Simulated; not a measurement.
# Property card for HfNi2

Level of theory: DFT r2SCAN, scalar-relativistic, plane waves, PAW.

Plane waves to 500 eV, a k mesh through Γ of 10×10×10 on the computed 6-atom cell and Gaussian smearing (0.10 eV); no spin polarisation.

The structure is relaxed at this level of theory with its symmetry kept. Whether it is the stable form of this composition wasn't checked.

```
Hf Ni
1.0
     0.00000    3.43234    3.43234
     3.43234    0.00000    3.43234
     3.43234    3.43234    0.00000
Hf Ni
2 4
Direct
  0.50000 0.50000 0.50000
  0.75000 0.75000 0.75000
  0.12500 0.12500 0.12500
  0.62500 0.12500 0.12500
  0.12500 0.12500 0.62500
  0.12500 0.62500 0.12500
```

(1) Formation energy from the elements' standard states (uncorrected)?

(2) Density of states at the Fermi level?

(3) Löwdin character within 0.5 eV of the Fermi level?

(4) Bulk modulus?

(5) Its pressure derivative?

(6) Bader charges (e)?

Spin-orbit coupling is left out, which matters for the bands of heavy elements.

A ferromagnetic start lost its moments in a first run, so spin was left out; other magnetic orders weren't tried.

## Answers

(1) -0.459 eV/atom.

(2) 3.45 states/eV per cell.

(3) Ni 3d 45 %, Hf 5d 42 %, unprojected 6 %.

(4) 194 GPa.

(5) 4.3.

(6) Hf (2 in the cell) 1.45, Ni (4 in the cell) -0.73.

Cost: 8 of the runs behind this took 39 s to 3.7 min of wall time each (median 42 s), on one thread of Arm Neoverse V1 or Arm Neoverse V2 (where recorded). For example: r2SCAN single point (5 runs), 39 s to 2.7 min each; r2SCAN cell relaxation, 3.7 min. This isn't a like-for-like benchmark. Some hosts were shared with other jobs. The program was a development build.
